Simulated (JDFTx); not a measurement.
# Pa (P-1) in JDFTx: convergence with energy threshold

Aim: find how far energy threshold must go before the results for Pa settle, at RPBE. This setting moves, with any that are tied to it; all else stays.

All numbers are computed with JDFTx 1.7.0 (patched build); they aren't measurements. Logs are shortened: lines on timing, memory, paths and dates and some standing lists are left out, and cuts for length are marked. The log counts tension as positive stress, the text compression.

### Step 1. The cell of the first run

The typed cell holds 1 atom: a = 3.233 Å, b = 3.173 Å, c = 3.223 Å, α = 103.98°, β = 105.14°, γ = 119.47°.

The cell isn't the ideal one: cell strained at random at fixed volume.

### Step 2. With energy threshold 0.001 Ha

Input file Pa.in:

```
lattice \
   -3.7241494142     3.6827776402     3.7600655489 \
    3.7145892897    -3.6635591255     3.6994752602 \
    3.1066247112     2.9946149746    -3.0447664162
coords-type Lattice
ion Pa    -0.0127060000    -0.0049170000     0.0182720000 1

ion-species pseudo/Pa.upf
elec-cutoff 42
elec-ex-corr gga-x-rpbe gga-c-pbe
kpoint-folding 7 7 7
elec-smearing Fermi 0.0018374661
elec-n-bands 18
electronic-SCF nIterations 100 energyDiffThreshold 0.001
electronic-minimize nIterations 30 energyDiffThreshold 1e-7
forces-output-coords Cartesian

dump-name run.$VAR
dump End Ecomponents EigStats BandEigs Kpoints Forces Stress
```

Potentials or basis: unnamed-code-NC-SR-PBE.

Run with:

```bash
> jdftx -c 1 -i Pa.in -o Pa.out
```

What it wrote:

```text
[... set-up lines left out ...]
LCAOMinimize: Iter:   0  F: -189.2852901620117905  |grad|_K:  1.914e-03  alpha:  1.000e+00
	FillingsUpdate:  mu: +0.795377147  nElectrons: 23.000000
LCAOMinimize: Iter:   1  F: -189.3409160175719990  |grad|_K:  1.709e-03  alpha:  1.643e-01  linmin: -1.502e-01  cgtest:  8.636e-01
LCAOMinimize: 	Wrong curvature in test step, increasing alphaT to 4.929781e-01.
[... 20 lines of inner loops ...]
LCAOMinimize: Iter:   9  F: -189.4649320067261726  |grad|_K:  5.313e-07  alpha:  9.171e-01  linmin: -1.874e-04  cgtest:  2.473e-01
	FillingsUpdate:  mu: +0.900336508  nElectrons: 23.000000
LCAOMinimize: Iter:  10  F: -189.4649320123276937  |grad|_K:  8.698e-08  alpha:  4.363e-01  linmin:  1.161e-05  cgtest: -1.760e-03
LCAOMinimize: Converged (|Delta F|<1.000000e-06 for 2 iters).

-------- Electronic minimization -----------
Will mix electronic density at each iteration.
	FillingsUpdate:  mu: +0.900336508  nElectrons: 23.000000
	FillingsUpdate:  mu: +0.898829984  nElectrons: 23.000000
SCF: Cycle:  0   F: -189.496429169286017   dF: -3.150e-02   |Residual|: 2.134e-02   |deigs|: 3.003e-03
	FillingsUpdate:  mu: +0.901141619  nElectrons: 23.000000
SCF: Cycle:  1   F: -189.498442873868868   dF: -2.014e-03   |Residual|: 1.128e-02   |deigs|: 4.122e-03
	FillingsUpdate:  mu: +0.901205766  nElectrons: 23.000000
SCF: Cycle:  2   F: -189.498650102695990   dF: -2.072e-04   |Residual|: 4.772e-03   |deigs|: 3.673e-04
	FillingsUpdate:  mu: +0.900723536  nElectrons: 23.000000
SCF: Cycle:  3   F: -189.498678066128207   dF: -2.796e-05   |Residual|: 7.890e-04   |deigs|: 7.172e-04
SCF: Converged (|Delta E|<1.000000e-03 for 2 iters).

WARNING: filled levels still moved by 7.5e-04 Eh in the last cycle and may be farther than that from their end: converge the SCF further.
Setting wave functions to eigenvectors of Hamiltonian

# Stress tensor in Cartesian coordinates [Eh/a0^3]:
[ -5.73898e-06  1.61447e-05 -2.94293e-05  ]
[  1.61447e-05 -1.01726e-05  3.39391e-05  ]
[ -2.94293e-05  3.39391e-05  7.64653e-05  ]

# Ionic positions in lattice coordinates:
ion Pa  -0.012706000000000  -0.004917000000000   0.018272000000000 1

# Forces in Cartesian coordinates:
force Pa   0.000000000000000   0.000000000000000   0.000000000000000 1

# Energy components:
   Eewald =     -138.1459661267913646
       EH =       35.4240074706569530
     Eloc =     -125.1787075121447828
      Enl =      -13.5589552758695522
      Exc =      -20.8653377472289918
 Exc_core =        3.8422780736794051
       KE =       68.9848313891305480
-------------------------------------
     Etot =     -189.4978497285678145
       TS =        0.0008283375603916
-------------------------------------
        F =     -189.4986780661282069

IonicMinimize: Iter:   0  F: -189.498678066128207  |grad|_K:  0.000e+00
IonicMinimize: Converged (|grad|_K<1.000000e-04).

#--- Lowdin population analysis ---
# oxidation-state Pa +0.013

Dumping 'run.eigStats' ...
	eMin: -2.397572 at state 148 ( [ +0.428571 +0.428571 -0.428571 ] spin 0 )
	HOMO: +0.900550 at state 18 ( [ +0.000000 +0.428571 +0.000000 ] spin 0 )
	mu  : +0.900724
	LUMO: +0.900962 at state 103 ( [ +0.285714 -0.428571 +0.142857 ] spin 0 )
	eMax: +1.030455 at state 38 ( [ +0.142857 +0.142857 -0.142857 ] spin 0 )
	HOMO-LUMO gap: +0.000413
	Optical gap  : +0.004102 at state 142 ( [ +0.428571 +0.285714 -0.285714 ] spin 0 )
Done!
```

Run time: 91 s. Hardware: 1 thread of Intel Xeon 6975P-C (Granite Rapids), shared host; peak memory 0.34 GiB.

What came out:

* Free energy: -5156.5217 eV
* Pressure: -0.6 GPa
* Band gap on the k mesh: none (metal or under the smearing width)

### Step 3. With energy threshold 0.0001 Ha

Pa.in, as its differences from that of step 2:

```diff
@@ -13,3 +13,3 @@
 elec-n-bands 18
-electronic-SCF nIterations 100 energyDiffThreshold 0.001
+electronic-SCF nIterations 100 energyDiffThreshold 0.0001
 electronic-minimize nIterations 30 energyDiffThreshold 1e-7
```

Potentials or basis: unnamed-code-NC-SR-PBE.

Run with:

```bash
> jdftx -c 1 -i Pa.in -o Pa.out
```

Wall time 96 s (1 thread of Intel Xeon 6975P-C (Granite Rapids), shared host); peak memory 0.35 GiB.

Results:

| Quantity | Value |
| --- | --- |
| Free energy | -5156.5222 eV |
| Pressure | 0.9 GPa |
| Band gap on the k mesh | none (metal or under the smearing width) |

### Step 4. With energy threshold 1e-05 Ha

Pa.in, as its differences from that of step 3:

```diff
@@ -13,3 +13,3 @@
 elec-n-bands 18
-electronic-SCF nIterations 100 energyDiffThreshold 0.0001
+electronic-SCF nIterations 100 energyDiffThreshold 1e-05
 electronic-minimize nIterations 30 energyDiffThreshold 1e-7
```

Run with:

```bash
> jdftx -c 1 -i Pa.in -o Pa.out
```

Wall time 1.9 min (1 thread of Intel Xeon 6975P-C (Granite Rapids), shared host); peak memory 0.34 GiB.

What came out:

```
Free energy            : -5156.5229 eV
Pressure               : 0.3 GPa
Band gap on the k mesh : none (metal or under the smearing width)
```

### Step 5. With energy threshold 1e-06 Ha

Pa.in, as its differences from that of step 4:

```diff
@@ -13,3 +13,3 @@
 elec-n-bands 18
-electronic-SCF nIterations 100 energyDiffThreshold 1e-05
+electronic-SCF nIterations 100 energyDiffThreshold 1e-06
 electronic-minimize nIterations 30 energyDiffThreshold 1e-7
```

Run with:

```bash
> jdftx -c 1 -i Pa.in -o Pa.out
```

It took 2.5 min on 1 thread of Intel Xeon 6975P-C (Granite Rapids), shared host; peak memory 0.34 GiB.

What came out:

```yaml
Free_energy: -5156.5232 eV
Pressure: 1.6 GPa
Band_gap_on_the_k_mesh: none (metal or under the smearing width)
```

### Step 6. With energy threshold 1e-07 Ha

Pa.in, as its differences from that of step 5:

```diff
@@ -13,3 +13,3 @@
 elec-n-bands 18
-electronic-SCF nIterations 100 energyDiffThreshold 1e-06
+electronic-SCF nIterations 100 energyDiffThreshold 1e-07
 electronic-minimize nIterations 30 energyDiffThreshold 1e-7
```

Potentials or basis: unnamed-code-NC-SR-PBE.

Run with:

```bash
> jdftx -c 1 -i Pa.in -o Pa.out
```

Wall time 4 min (1 thread of Intel Xeon 6975P-C (Granite Rapids), shared host); peak memory 0.35 GiB.

Results (log left out):

* Free energy: -5156.5232 eV
* Pressure: 0.0 GPa
* Band gap on the k mesh: none (metal or under the smearing width)

### Step 7. With energy threshold 1e-08 Ha

Pa.in, as its differences from that of step 6:

```diff
@@ -13,3 +13,3 @@
 elec-n-bands 18
-electronic-SCF nIterations 100 energyDiffThreshold 1e-07
+electronic-SCF nIterations 100 energyDiffThreshold 1e-08
 electronic-minimize nIterations 30 energyDiffThreshold 1e-7
```

Run with:

```bash
> jdftx -c 1 -i Pa.in -o Pa.out
```

Wall time 4.1 min (1 thread of Intel Xeon 6975P-C (Granite Rapids), shared host); peak memory 0.34 GiB.

The run converged. Its results:

| Quantity | Value |
| --- | --- |
| Free energy | -5156.5232 eV |
| Pressure | 0.0 GPa |
| Band gap on the k mesh | none (metal or under the smearing width) |

### Step 8. With energy threshold 1e-10 Ha

Pa.in, as its differences from that of step 7:

```diff
@@ -13,3 +13,3 @@
 elec-n-bands 18
-electronic-SCF nIterations 100 energyDiffThreshold 1e-08
+electronic-SCF nIterations 100 energyDiffThreshold 1e-10
 electronic-minimize nIterations 30 energyDiffThreshold 1e-7
```

Run with:

```bash
> jdftx -c 1 -i Pa.in -o Pa.out
```

Wall time 5.1 min (1 thread of Intel Xeon 6975P-C (Granite Rapids), shared host); peak memory 0.35 GiB.

Results (log left out):

```yaml
Free_energy: -5156.5232 eV
Pressure: 0.0 GPa
Band_gap_on_the_k_mesh: none (metal or under the smearing width)
```

### Step 9. Summary

| energy threshold | energy less the tightest run, at zero smearing (meV/atom) | pressure (GPa) | SCF cycles | CPU time (s) | peak memory (GiB) |
| --- | --- | --- | --- | --- | --- |
| 0.001 Ha | 1.48 | -0.59 | 4 | 91 | 0.34 |
| 0.0001 Ha | 0.99 | 0.90 | 5 | 96 | 0.35 |
| 1e-05 Ha | 0.34 | 0.29 | 8 | 110 | 0.34 |
| 1e-06 Ha | 0.04 | 1.59 | 14 | 150 | 0.34 |
| 1e-07 Ha | 0.00 | 0.05 | 30 | 240 | 0.35 |
| 1e-08 Ha | 0.00 | 0.04 | 31 | 250 | 0.34 |
| 1e-10 Ha | 0.00 | 0.02 | 41 | 310 | 0.35 |

Against the tightest run, the energy stays within 1 meV/atom from 0.0001 Ha on; the pressure stays within 0.1 GPa from 1e-07 Ha on. The tightest run that finished is the yardstick and may itself not be fully converged.

Caveats: all runs use coarse meshes; the potentials were made for another functional, which shifts forces and pressure; spin-orbit coupling is left out, which moves the levels of the heavy elements.
